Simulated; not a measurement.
A relaxation computed with an electronic-structure code, from input to last step.

```yaml
crystal:
  lattice:
    - [-3.6813530141, 3.6813530141, 2.8524731554]
    - [3.6813530141, -3.6813530141, 2.8524731554]
    - [3.6813530141, 3.6813530141, -2.8524731554]
  atoms:
    - { symbol: Na, position: [0.1725953589, 0.6725953589, 0.8451907179] }
    - { symbol: Na, position: [0.6725953589, 0.8274046411, 0.5] }
    - { symbol: Na, position: [0.8274046411, 0.3274046411, 0.1548092821] }
    - { symbol: Na, position: [0.3274046411, 0.1725953589, 0.5] }
    - { symbol: Au, position: [0.75, 0.75, 0.0] }
    - { symbol: Au, position: [0.25, 0.25, 0.0] }
basis:
  ecutwfc: 420
kpoints:
  mp_grid: { grid: [8, 8, 8] }
hamiltonian:
  xc: pbe
  dispersion: d3bj
scf:
  occupations: { method: gaussian, width: 0.1 }
output:
  forces: true
  stress: true
  eigenvalues: true
relax:
  adjacent_minimum: "off"
  f_tol: 0.005
  max_steps: 50
  cell: { stress_tol: 0.05 }
```

```bash
dft run input.yaml --threads 1 --pin off --max-ram 2560MiB --backend cpu --events-out ev --progress --plain --runs-dir out
```

Method: DFT PBE+D3(BJ), scalar-relativistic, plane waves, PAW.

Of 5 frames 5 are shown, positions in Å and forces in eV/Å; the SCF threshold varies from step to step. Steps run on the plane waves of an earlier cell, with a Pulay correction in the pressure. The basis is chosen afresh for the last frame, the zero of the energies, and at times for earlier ones too; energy and pressure step there, also at an unchanged geometry.

```xyz
6
Lattice="-3.6814 3.6814 2.8525 3.6814 -3.6814 2.8525 3.6814 3.6814 -2.8525" Properties=species:S:1:pos:R:3:forces:R:3 pbc="T T T" step=1 free_energy_over_end_meV_per_atom=10.93 pressure_GPa=-1.73
Na    4.9521    1.2708    0.0000   -0.0049   -0.0049    0.0000
Na    2.4106    1.2708    2.8525    0.0049   -0.0049    0.0000
Na   -1.2708    2.4106    2.8525    0.0049    0.0049    0.0000
Na    1.2708    2.4106    0.0000   -0.0049    0.0049    0.0000
Au    0.0000    0.0000    4.2787    0.0000    0.0000    0.0000
Au    0.0000    0.0000    1.4262    0.0000    0.0000    0.0000
6
Lattice="-3.6248 3.6248 2.8102 3.6248 -3.6248 2.8102 3.6248 3.6248 -2.8102" Properties=species:S:1:pos:R:3:forces:R:3 pbc="T T T" step=2 free_energy_over_end_meV_per_atom=1.80 pressure_GPa=-0.67
Na    4.8610    1.2362    0.0000   -0.0120   -0.0120    0.0000
Na    2.3886    1.2362    2.8102    0.0120   -0.0120    0.0000
Na   -1.2362    2.3886    2.8102    0.0120    0.0120    0.0000
Na    1.2362    2.3886    0.0000   -0.0120    0.0120    0.0000
Au    0.0000    0.0000    4.2153    0.0000    0.0000    0.0000
Au    0.0000    0.0000    1.4051    0.0000    0.0000    0.0000
6
Lattice="-3.5710 3.5710 2.8003 3.5710 -3.5710 2.8003 3.5710 3.5710 -2.8003" Properties=species:S:1:pos:R:3:forces:R:3 pbc="T T T" step=3 free_energy_over_end_meV_per_atom=-0.18 pressure_GPa=0.10
Na    4.7679    1.1969    0.0000    0.0034    0.0034    0.0000
Na    2.3741    1.1969    2.8003   -0.0034    0.0034    0.0000
Na   -1.1969    2.3741    2.8003   -0.0034   -0.0034    0.0000
Na    1.1969    2.3741    0.0000    0.0034   -0.0034    0.0000
Au    0.0000    0.0000    4.2005    0.0000    0.0000    0.0000
Au    0.0000    0.0000    1.4002    0.0000    0.0000    0.0000
6
Lattice="-3.5736 3.5736 2.8063 3.5736 -3.5736 2.8063 3.5736 3.5736 -2.8063" Properties=species:S:1:pos:R:3:forces:R:3 pbc="T T T" step=4 free_energy_over_end_meV_per_atom=-0.22 pressure_GPa=0.00
Na    4.7747    1.2011    0.0000    0.0003    0.0003    0.0000
Na    2.3724    1.2011    2.8063   -0.0003    0.0003    0.0000
Na   -1.2011    2.3724    2.8063   -0.0003   -0.0003    0.0000
Na    1.2011    2.3724    0.0000    0.0003   -0.0003    0.0000
Au    0.0000    0.0000    4.2095    0.0000    0.0000    0.0000
Au    0.0000    0.0000    1.4032    0.0000    0.0000    0.0000
6
Lattice="-3.5736 3.5736 2.8063 3.5736 -3.5736 2.8063 3.5736 3.5736 -2.8063" Properties=species:S:1:pos:R:3:forces:R:3 pbc="T T T" step=5 free_energy_over_end_meV_per_atom=0.00 pressure_GPa=0.01
Na    4.7747    1.2011    0.0000    0.0002    0.0002    0.0000
Na    2.3724    1.2011    2.8063   -0.0002    0.0002    0.0000
Na   -1.2011    2.3724    2.8063   -0.0002   -0.0002    0.0000
Na    1.2011    2.3724    0.0000    0.0002   -0.0002    0.0000
Au    0.0000    0.0000    4.2095    0.0000    0.0000    0.0000
Au    0.0000    0.0000    1.4032    0.0000    0.0000    0.0000
```

Time: 25 s on 1 thread of AMD EPYC 9R45 96-Core Processor (Zen 5) (shared host), peak memory 0.64 GiB.

Spin–orbit coupling is left out, which can shift energies with elements as heavy as these.